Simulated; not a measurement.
## Straining BiPd

Computed with an electronic-structure code, DFT PBEsol, scalar-relativistic, plane waves, PAW. Settings: 420 eV cutoff, 12×12×10 k-mesh, Gaussian smearing of 0.10 eV, no spin polarisation.

Reference structure (relaxed):

```xyz
4
Lattice="4.2546 0.0000 0.0000 -2.1273 3.6846 0.0000 0.0000 0.0000 5.6425" Properties=species:S:1:pos:R:3 pbc="T T T"
Bi    0.0000    2.4564    1.4106
Bi    2.1273    1.2282    4.2319
Pd    0.0000    0.0000    0.0000
Pd    0.0000    0.0000    2.8213
```

Deformation: uniaxial strain along c, with the lengths of a and b and the atoms relaxed and the angles held, all within the symmetry that the strain leaves. Energies are extrapolated to zero smearing.

Spin–orbit coupling is left out, which can shift energies with elements as heavy as these.

```csv
strain (%),ΔE (meV/atom),a (Å),b (Å),c (Å)
-4.5,12.0,4.331,4.331,5.389
-3.0,5.1,4.306,4.306,5.473
-1.5,1.4,4.280,4.280,5.558
+0.0,0.0,4.255,4.255,5.643
+1.5,0.8,4.229,4.229,5.727
+3.0,3.7,4.206,4.206,5.812
+4.5,8.8,4.183,4.183,5.896
```

Problem. What stiffness (1/V) d²E/dε² at zero strain does a cubic fit over all points give?

Solution. A cubic fit gives (1/V) d²E/dε² = 75 GPa at zero strain (Young's modulus along this axis, angles held).

Problem. How does the free axis a answer a small strain?

Solution. Between the innermost points its strain is -0.40 times the applied one.

Wall times with 4 atoms in the input, where recorded: PBEsol single point, 20 s on one thread of Arm Neoverse V1; PBEsol cell relaxation (6 runs), 2.5 to 3.3 min each on one thread of Intel Xeon Platinum 8259CL (Skylake/Cascade Lake). This isn't a like-for-like benchmark. The hosts were shared, and the program was a development build.
